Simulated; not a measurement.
# CrTe2 (P-3m1): notebook

Runs on CrTe2. Level: LDA. Tasks: single point, equation of state.

Everything below comes from runs of the program. Logs are shortened: lines on timing, memory, paths and dates and some standing lists are left out, and cuts for length are marked.

**1. Starting point**

It takes space group P-3m1 (No. 164, trigonal). Conventional cell: a = 3.863 Å, b = 3.863 Å, c = 6.200 Å, α = 90.00°, β = 90.00°, γ = 120.00°. Around Te (site symmetry 3m) lie 3 Cr at 2.71 Å. Around Cr (site symmetry -3m) lie 6 Te at 2.71 Å.

The cell is a database's computed one.

**2. Single point, LDA, collinear spin, ferromagnetic start, 25.11 Å³/atom (volume scaled by 0.94)**

The input, input.yaml:

```yaml
crystal:
  lattice:
    - [3.7843954288, 0.0, 0.0]
    - [-1.8921977145, 3.2773825794, 0.0]
    - [0.0, 0.0, 6.0729962069]
  atoms:
    - { symbol: Te, position: [0.6666666667, 0.3333333333, 0.74787547] }
    - { symbol: Te, position: [0.3333333333, 0.6666666667, 0.25212453] }
    - { symbol: Cr, position: [0.0, 0.0, 0.5], spin: 3.0 }
kpoints:
  mp_grid: { grid: [8, 8, 5] }
scf:
  occupations: { method: fermi_dirac, width: 0.05 }
hamiltonian:
  xc: lda
  pseudopotentials: { kind: all_electron, lapw: { basis_error: 0.002 } }
magnetization:
  spin_polarized: true
output:
  forces: true
  stress: true
  eigenvalues: true
```

Potentials or basis: all-electron LAPW, scalar-relativistic.

Run with:

```sh
dft run input.yaml --threads 4 --pin off --max-ram 12288MiB --backend cpu --events-out ev --progress --plain --runs-dir out
```

Output:

```text
Warning: RAYON_NUM_THREADS=4 ignored (pool sized by the plan → 4); use --threads N
LAPW: plane waves up to 8.117 Å⁻¹, error target 2.0e-3 eV per atom; small_component_spin mean_spin; Cr in spheres of 1.299 Å, 14 of its electrons in bands, Dirac shells []; Te in spheres of 1.354 Å, 24 of its electrons in bands, Dirac shells [] (how accurate: hamiltonian.pseudopotentials.lapw.basis_error, Limitations)
Engine: dft, aarch64-unknown-linux-gnu
Pseudopotentials: kind: all_electron
Pseudopotential: Te, LAPW, valence charge 24, lapw/all_electron/scalar/gaussian/Te, Koelling and Harmon's equation, gaussian nucleus
Pseudopotential: Cr, LAPW, valence charge 14, lapw/all_electron/scalar/gaussian/Cr, Koelling and Harmon's equation, gaussian nucleus
Functional definition: SPW92
  exchange = slater_x
  correlation = pw_c
Crystal: 3 atoms, lattice volume = 75.323 Å³
Basis set: ecut = 251.01966502314664 eV, 687 PW (Γ), exchange–correlation at level 2
Bands: 39, of which v1, the nominal top of the filled ones, is band 31 counted from 1 (30 counted from 0)
Symmetry: 12 space group operations
Space group: P-3m1 (ITA 164), of the structure as read, at distance tolerance 4.2e-5 Å
Magnetic group: BNS 164.85 (UNI 1315), of the structure as read, at distance tolerance 4.2e-5 Å
k-points: 40 of 320
Non-local potential: Te, projectors of the file, none
Non-local potential: Cr, projectors of the file, none
Initial density: superposition of atomic densities (chi_scale 0.1, normalization cell)
Starting moments: Σ|m| = 3 μB on 1 of 3 sites
Initial wavefunctions: plane waves of lowest kinetic energy (no species holds an atomic orbital)
Functional: x = slater, c = lda
iter 1 solved again at ethr=8.82e-4 eV; its pass at ethr=1.00e-1 eV (dr2=5.47e-1 eV) is discarded
SCF iter   1: F=—  HF=-398004.713636 eV  |F-HF|=—  |Δ(HF+E_count)|=         —  Δρ=1.39e-2 (↑1.39e-2 ↓1.32e-2)  dr2=5.49e-1  dr2_m=3.25e-2  M=2.329 μB ∫|m|=2.749 μB  β_m=0.30  ethr=8.82e-4  ⟨swp⟩=2.0  Hψ=20857  notcnv=0
Mixer restart at iter 1: flushing history
preconditioner: auto → Kerker (q_TF=auto, 2.641 Å⁻¹)  [metal: Δε(μ)=0.033 eV  Ē_g=8.688 eV  σ=0.050 eV  W_gap=0.16  n_scr=22 (ndim 8)  ℏωp=18.2 eV  f_vac=0.026  D(μ)=2.07/eV (n_scr^D=22)]
spin=Collinear: Kerker preconditioning applied to the charge; magnetization (m = ρ↑ − ρ↓) channel mixes plain (no charge-response kernel on spin).
SCF iter   2: F=—  HF=-398004.980909 eV  |F-HF|=—  |Δ(HF+E_count)|=   2.67e-1  Δρ=9.07e-3 (↑7.55e-3 ↓9.07e-3)  dr2=5.62e-1  dr2_m=1.12e-2  M=2.490 μB ∫|m|=2.987 μB  β_m=0.30  ethr=8.82e-4  ⟨swp⟩=3.0  Hψ=9494  notcnv=0
SCF iter   3: F=—  HF=-398004.952799 eV  |F-HF|=—  |Δ(HF+E_count)|=   2.81e-2  Δρ=7.51e-3 (↑5.77e-3 ↓7.51e-3)  dr2=3.48e-1  dr2_m=6.31e-3  M=2.467 μB ∫|m|=2.992 μB  β_m=0.52  ethr=8.82e-4  ⟨swp⟩=2.0  Hψ=9188  notcnv=0
SCF iter   4: F=—  HF=-398004.982406 eV  |F-HF|=—  |Δ(HF+E_count)|=   2.96e-2  Δρ=2.41e-3 (↑2.00e-3 ↓2.41e-3)  dr2=6.27e-2  dr2_m=3.43e-4  M=2.444 μB ∫|m|=3.077 μB  β_m=0.65  ethr=5.61e-4  ⟨swp⟩=2.3  Hψ=9285  notcnv=0
SCF iter   5: F=—  HF=-398004.975370 eV  |F-HF|=—  |Δ(HF+E_count)|=         —  Δρ=9.63e-4 (↑9.63e-4 ↓8.31e-4)  dr2=7.24e-3  dr2_m=3.44e-5  M=2.426 μB ∫|m|=3.099 μB  β_m=0.65  ethr=1.01e-4  ⟨swp⟩=2.0  Hψ=8914  notcnv=0
Mixer restart at iter 5: flushing history
the basis was enlarged: its passes take 555.6 KiB over the memory plan, 4 of 4 planned eigensolver slots
SCF iter   6: F=—  HF=-398004.974818 eV  |F-HF|=—  |Δ(HF+E_count)|=   5.52e-4  Δρ=5.88e-4 (↑5.88e-4 ↓5.50e-4)  dr2=4.21e-3  dr2_m=5.05e-6  M=2.430 μB ∫|m|=3.103 μB  β_m=0.76  ethr=1.17e-5  ⟨swp⟩=2.0  Hψ=8617  notcnv=0
SCF iter   7: F=—  HF=-398004.974652 eV  |F-HF|=—  |Δ(HF+E_count)|=   1.66e-4  Δρ=5.83e-4 (↑5.83e-4 ↓4.33e-4)  dr2=1.94e-3  dr2_m=1.66e-5  M=2.422 μB ∫|m|=3.095 μB  β_m=0.61  ethr=6.79e-6  ⟨swp⟩=2.0  Hψ=8617  notcnv=0
SCF iter   8: F=—  HF=-398004.974502 eV  |F-HF|=—  |Δ(HF+E_count)|=   1.50e-4  Δρ=1.98e-4 (↑1.98e-4 ↓1.71e-4)  dr2=4.30e-4  dr2_m=4.46e-6  M=2.428 μB ∫|m|=3.103 μB  β_m=0.57  ethr=3.14e-6  ⟨swp⟩=2.1  Hψ=8621  notcnv=0
SCF iter   9: F=—  HF=-398004.974404 eV  |F-HF|=—  |Δ(HF+E_count)|=   9.88e-5  Δρ=8.91e-5 (↑8.35e-5 ↓8.91e-5)  dr2=5.00e-5  dr2_m=1.58e-6  M=2.426 μB ∫|m|=3.101 μB  β_m=0.78  ethr=6.93e-7  ⟨swp⟩=2.0  Hψ=8615  notcnv=0
iter 10 solved again at ethr=4.39e-9 eV; its pass at ethr=8.06e-8 eV (dr2=2.72e-6 eV) is discarded
SCF iter  10: F=—  HF=-398004.974408 eV  |F-HF|=—  |Δ(HF+E_count)|=   4.17e-6  Δρ=2.42e-5 (↑2.42e-5 ↓2.18e-5)  dr2=2.71e-6  dr2_m=2.72e-8  M=2.426 μB ∫|m|=3.102 μB  β_m=0.89  ethr=4.39e-9  ⟨swp⟩=2.0  Hψ=14866  notcnv=0
SCF iter  11: F=—  HF=-398004.974408 eV  |F-HF|=—  |Δ(HF+E_count)|=   1.64e-7  Δρ=9.92e-6 (↑9.74e-6 ↓9.92e-6)  dr2=5.81e-7  dr2_m=2.19e-9  M=2.425 μB ∫|m|=3.102 μB  β_m=0.95  ethr=4.38e-9  ⟨swp⟩=2.0  Hψ=8615  notcnv=0
SCF iter  12: F=—  HF=-398004.974408 eV  |F-HF|=—  |Δ(HF+E_count)|=   5.67e-8  Δρ=4.53e-6 (↑4.53e-6 ↓4.33e-6)  dr2=1.10e-7  dr2_m=4.51e-10  M=2.425 μB ∫|m|=3.102 μB  β_m=0.84  ethr=9.37e-10  ⟨swp⟩=2.0  Hψ=8615  notcnv=0
SCF iter  13: F=—  HF=-398004.974408 eV  |F-HF|=—  |Δ(HF+E_count)|=   8.38e-8  Δρ=1.02e-6 (↑1.02e-6 ↓9.93e-7)  dr2=4.85e-9  dr2_m=1.12e-11  M=2.425 μB ∫|m|=3.102 μB  β_m=0.88  ethr=1.78e-10  ⟨swp⟩=2.0  Hψ=8615  notcnv=0
SCF iter  14: F=-398004.974408 eV  HF=-398004.974408 eV  |F-HF|=9.08e-9  |Δ(HF+E_count)|=  1.75e-10  Δρ=1.00e-6 (↑1.00e-6 ↓7.40e-7)  dr2=6.37e-9  dr2_m=2.82e-11  M=2.425 μB ∫|m|=3.102 μB  ethr=7.83e-12  ⟨swp⟩=2.0  Hψ=8617  notcnv=0
SCF 1 converged in 14 iterations: F = -398004.974408 eV  dr2 = 6.37e-9
SCF converged after 14 iterations
Magnetization: 2.4255 μB (32.2127 up, 29.7873 down)
Absolute magnetization: 3.1019 μB (∫|ρ↑−ρ↓|)
Spin contamination: 0.1875 ħ² per cell (⟨S²⟩ above its minimum at these occupations)
Per-site moments (μB) at R_I (Å): [(-0.12536675609920778, 1.354464874870311), (-0.12536675609920778, 1.354464874870311), (2.6014241039886965, 1.2988258491686118)]
Free energy (F): -398004.974408 eV
Harris-Foulkes:  -398004.974408 eV  (|F-HF|=9.08e-9)
Internal energy: -398004.958000 eV  (E = F + TS)
E sigma→0 (E₀):  -398004.966204 eV
Entropy (-TS):   -0.016407 eV (-5.469 meV/atom)
Fermi energy:    12.351778 eV
--- Per-component energies (eV) ---
  E_band       = -2374.845139
  E_kinetic    = 418942.070783
  E_xc         = -10547.350671
  E_electrostatic = -806399.678112  (all electrons and nuclei)
  E_smearing   = -0.016407  (= −TS)
  E_closure    = 0.000000  (closes the sum)
  E_atoms      = -397986.505238  (free atoms, spherical and without spin; not in F)
  Σ components = -398004.974408   (vs F -398004.974408, Δ=0.00e0)
  Basis errors (estimates in eV, not in F): energy 7.8e-4 per atom: plane waves 7.1e-4 (4.1e-4 summed), levels above the bands 1.0e-70, relativity 1.1e-8, radial functions 6.7e-5, core shells 2.4e-8; eigenvalues (radial functions only) 3.2e-6; not estimated: angular momenta, meshes, grids; target (lapw.basis_error) 2.0e-3; muffin-tin radii Cr 1.299 Å, Te 1.354 Å
--- Forces (eV/Å), atoms counted from 1 ---
  atom   1  Te    -0.00000000    -0.00000000     0.01222064
  atom   2  Te     0.00000000     0.00000000    -0.01222064
  atom   3  Cr     0.00000000     0.00000000     0.00000000
  max |Σ_I F_I| component: 2.31e-18 eV/Å
--- Stress (GPa, compression-positive) ---
       -2.693960      -0.000000      -0.000000
        0.000000      -2.693960       0.000000
       -0.000000       0.000000      -2.385748
  P = ⅓ Tr σ = -2.5912 GPa (-25.912 kbar)
--- Band table (eV; the first three rows and the last of 80) ---
  k-point 0 ↑: bands = ["-146.2646", "-146.2646", "-96.4848", "-96.4848", "-96.4848", "-96.4848", "-96.4770", "-96.4769", "-59.3797", "-31.0887", "-31.0887", "-31.0879", "-24.0881", "-24.0881", "-24.0812", "-24.0812", "-24.0721", "-24.0721", "-24.0677", "-24.0657", "-24.0657", "-24.0647", "-0.4318", "1.6006", "6.9415", "9.6764", "9.6764", "11.1881", "11.1881", "11.4953", "13.3845", "13.3845", "13.7359", "14.9222", "14.9222", "17.2069", "18.6758", "19.7310", "19.7310"]
  k-point 1 ↑: bands = ["-146.2646", "-146.2646", "-96.4848", "-96.4848", "-96.4848", "-96.4848", "-96.4770", "-96.4769", "-59.3797", "-31.0887", "-31.0887", "-31.0879", "-24.0874", "-24.0874", "-24.0817", "-24.0817", "-24.0721", "-24.0721", "-24.0675", "-24.0659", "-24.0659", "-24.0650", "-0.3194", "1.3429", "7.4396", "9.6926", "9.6926", "11.1851", "11.1851", "11.3536", "13.0537", "13.2676", "13.2676", "15.0792", "15.0792", "17.3248", "19.2089", "19.6032", "19.6032"]
  k-point 2 ↑: bands = ["-146.2646", "-146.2646", "-96.4848", "-96.4848", "-96.4848", "-96.4848", "-96.4769", "-96.4769", "-59.3797", "-31.0887", "-31.0887", "-31.0879", "-24.0856", "-24.0856", "-24.0831", "-24.0831", "-24.0721", "-24.0721", "-24.0669", "-24.0663", "-24.0663", "-24.0656", "-0.0462", "0.8640", "8.5638", "9.7194", "9.7194", "10.6020", "11.1804", "11.1804", "12.3118", "13.1059", "13.1059", "15.3139", "15.3139", "17.6017", "19.3344", "19.3962", "19.3962"]
  k-point 39 ↓: bands = ["-146.2783", "-146.2783", "-96.5016", "-96.5016", "-96.5016", "-96.5016", "-96.4902", "-96.4902", "-56.8509", "-28.6513", "-28.6241", "-28.6217", "-24.1121", "-24.1098", "-24.1069", "-24.1050", "-24.0990", "-24.0970", "-24.0967", "-24.0942", "-24.0854", "-24.0848", "1.7297", "1.7951", "7.7607", "8.0980", "8.8341", "9.5409", "10.9688", "11.1673", "13.5391", "13.9248", "13.9903", "15.1494", "15.7203", "18.2351", "18.9397", "19.3621", "20.5688"]
```

Wall time 18 s (4 threads of Arm Neoverse V1, shared host); peak memory 0.62 GiB.

Results:

```yaml
Free_energy: -398004.9744 eV
Pressure: -2.6 GPa
Largest_force: 0.012 eV/Å
Band_gap_on_the_k_mesh: none (metal or under the smearing width)
Net_moment: 2.43 μB per cell
Absolute_moment: 3.10 μB per cell
Site_moments: Te -0.13; Cr +2.60 μB
```

Caveat: a cell with one magnetic atom can't hold antiferromagnetic order, which such compounds often take.

**3. Single point, LDA, collinear spin, ferromagnetic start, 25.64 Å³/atom (volume scaled by 0.96)**

input.yaml, as its differences from that of step 2:

```diff
@@ -2,5 +2,5 @@
   lattice:
-    - [3.7843954288, 0.0, 0.0]
-    - [-1.8921977145, 3.2773825794, 0.0]
-    - [0.0, 0.0, 6.0729962069]
+    - [3.811046979, 0.0, 0.0]
+    - [-1.9055234895, 3.3004634988, 0.0]
+    - [0.0, 0.0, 6.115765195]
   atoms:
```

Potentials or basis: all-electron LAPW, scalar-relativistic.

Run with:

```sh
dft run input.yaml --threads 4 --pin off --max-ram 12288MiB --backend cpu --events-out ev --progress --plain --runs-dir out
```

Wall time 19 s (4 threads of Arm Neoverse V1, shared host); peak memory 0.62 GiB.

The run converged. Its results:

- Free energy: -398004.9421 eV
- Pressure: -3.8 GPa
- Largest force: 0.147 eV/Å
- Band gap on the k mesh: none (metal or under the smearing width)
- Net moment: 2.45 μB per cell
- Absolute moment: 3.17 μB per cell
- Site moments: Te -0.13; Cr +2.65 μB

Caveat: a cell with one magnetic atom can't hold antiferromagnetic order, which such compounds often take.

**4. Single point, LDA, collinear spin, ferromagnetic start, 26.18 Å³/atom (volume scaled by 0.98)**

input.yaml, as its differences from that of step 3:

```diff
@@ -2,5 +2,5 @@
   lattice:
-    - [3.811046979, 0.0, 0.0]
-    - [-1.9055234895, 3.3004634988, 0.0]
-    - [0.0, 0.0, 6.115765195]
+    - [3.8373308921, 0.0, 0.0]
+    - [-1.9186654461, 3.3232260354, 0.0]
+    - [0.0, 0.0, 6.1579442188]
   atoms:
```

Run with:

```sh
dft run input.yaml --threads 4 --pin off --max-ram 12288MiB --backend cpu --events-out ev --progress --plain --runs-dir out
```

Wall time 18 s (4 threads of Arm Neoverse V1, shared host); peak memory 0.62 GiB.

It converged, with:

```yaml
Free_energy: -398004.8982 eV
Pressure: -4.9 GPa
Largest_force: 0.294 eV/Å
Band_gap_on_the_k_mesh: none (metal or under the smearing width)
Net_moment: 2.47 μB per cell
Absolute_moment: 3.23 μB per cell
Site_moments: Te -0.14; Cr +2.69 μB
```

Caveat: a cell with one magnetic atom can't hold antiferromagnetic order, which such compounds often take.

**5. Single point, LDA, collinear spin, ferromagnetic start, 26.71 Å³/atom**

input.yaml, as its differences from that of step 4:

```diff
@@ -2,5 +2,5 @@
   lattice:
-    - [3.8373308921, 0.0, 0.0]
-    - [-1.9186654461, 3.3232260354, 0.0]
-    - [0.0, 0.0, 6.1579442188]
+    - [3.8632595901, 0.0, 0.0]
+    - [-1.9316297951, 3.3456809465, 0.0]
+    - [0.0, 0.0, 6.1995532122]
   atoms:
```

Run with:

```sh
dft run input.yaml --threads 4 --pin off --max-ram 12288MiB --backend cpu --events-out ev --progress --plain --runs-dir out
```

It took 18 s on 4 threads of Arm Neoverse V1, shared host; peak memory 0.62 GiB.

Results (log left out):

```
Free energy            : -398004.8439 eV
Pressure               : -5.9 GPa
Largest force          : 0.429 eV/Å
Band gap on the k mesh : none (metal or under the smearing width)
Net moment             : 2.49 μB per cell
Absolute moment        : 3.29 μB per cell
Site moments           : Te -0.15; Cr +2.73 μB
```

Caveat: a cell with one magnetic atom can't hold antiferromagnetic order, which such compounds often take.

**6. Single point, LDA, collinear spin, ferromagnetic start, 27.24 Å³/atom (volume scaled by 1.02)**

input.yaml, as its differences from that of step 5:

```diff
@@ -2,5 +2,5 @@
   lattice:
-    - [3.8632595901, 0.0, 0.0]
-    - [-1.9316297951, 3.3456809465, 0.0]
-    - [0.0, 0.0, 6.1995532122]
+    - [3.8888448363, 0.0, 0.0]
+    - [-1.9444224182, 3.3678384197, 0.0]
+    - [0.0, 0.0, 6.2406110525]
   atoms:
```

Potentials or basis: all-electron LAPW, scalar-relativistic.

Run with:

```sh
dft run input.yaml --threads 4 --pin off --max-ram 12288MiB --backend cpu --events-out ev --progress --plain --runs-dir out
```

It took 19 s on 4 threads of Arm Neoverse V1, shared host; peak memory 0.62 GiB.

The run converged. Its results:

```
Free energy            : -398004.7804 eV
Pressure               : -6.8 GPa
Largest force          : 0.554 eV/Å
Band gap on the k mesh : none (metal or under the smearing width)
Net moment             : 2.50 μB per cell
Absolute moment        : 3.35 μB per cell
Site moments           : Te -0.16; Cr +2.77 μB
```

Caveat: a cell with one magnetic atom can't hold antiferromagnetic order, which such compounds often take.

**7. Single point, LDA, collinear spin, ferromagnetic start, 27.78 Å³/atom (volume scaled by 1.04)**

input.yaml, as its differences from that of step 6:

```diff
@@ -2,5 +2,5 @@
   lattice:
-    - [3.8888448363, 0.0, 0.0]
-    - [-1.9444224182, 3.3678384197, 0.0]
-    - [0.0, 0.0, 6.2406110525]
+    - [3.9140977831, 0.0, 0.0]
+    - [-1.9570488916, 3.3897081131, 0.0]
+    - [0.0, 0.0, 6.2811356364]
   atoms:
```

Run with:

```sh
dft run input.yaml --threads 4 --pin off --max-ram 12288MiB --backend cpu --events-out ev --progress --plain --runs-dir out
```

It took 19 s on 4 threads of Arm Neoverse V1, shared host; peak memory 0.62 GiB.

Results (log left out):

- Free energy: -398004.7087 eV
- Pressure: -7.5 GPa
- Largest force: 0.668 eV/Å
- Band gap on the k mesh: none (metal or under the smearing width)
- Net moment: 2.51 μB per cell
- Absolute moment: 3.41 μB per cell
- Site moments: Te -0.17; Cr +2.81 μB

Caveat: a cell with one magnetic atom can't hold antiferromagnetic order, which such compounds often take.

**8. Single point, LDA, collinear spin, ferromagnetic start, 28.31 Å³/atom (volume scaled by 1.06)**

input.yaml, as its differences from that of step 7:

```diff
@@ -2,5 +2,5 @@
   lattice:
-    - [3.9140977831, 0.0, 0.0]
-    - [-1.9570488916, 3.3897081131, 0.0]
-    - [0.0, 0.0, 6.2811356364]
+    - [3.9390290144, 0.0, 0.0]
+    - [-1.9695145073, 3.4112991928, 0.0]
+    - [0.0, 0.0, 6.3211439484]
   atoms:
```

Run with:

```sh
dft run input.yaml --threads 4 --pin off --max-ram 12288MiB --backend cpu --events-out ev --progress --plain --runs-dir out
```

Wall time 18 s (4 threads of Arm Neoverse V1, shared host); peak memory 0.62 GiB.

Results (log left out):

```
Free energy            : -398004.6298 eV
Pressure               : -8.2 GPa
Largest force          : 0.772 eV/Å
Band gap on the k mesh : none (metal or under the smearing width)
Net moment             : 2.52 μB per cell
Absolute moment        : 3.47 μB per cell
Site moments           : Te -0.18; Cr +2.85 μB
```

Caveat: a cell with one magnetic atom can't hold antiferromagnetic order, which such compounds often take.

**9. Equation of state, LDA, collinear spin, ferromagnetic start**

Potentials or basis: all-electron LAPW, scalar-relativistic.

This step only gathers the single runs of the series.

What came out:

```yaml
Equilibrium_volume: "24.16 Å³/atom (rough: see the caveat)"
Bulk_modulus_at_fixed_shape_and_positions: 74 GPa (rough)
```

Energy against volume, from the lowest point:
```tsv
volume (Å³/atom)	energy (meV/atom)
25.108	0.00
25.642	10.76
26.176	25.41
26.710	43.51
27.244	64.69
27.779	88.57
28.313	114.86
```

Caveat: the minimum lies near or beyond the end of the volumes run; the cell was scaled at fixed shape and fractional positions, which overstates the stiffness of a crystal with free parameters, most of all of layers and chains. Spin-orbit coupling is left out, which matters for the levels of Te.
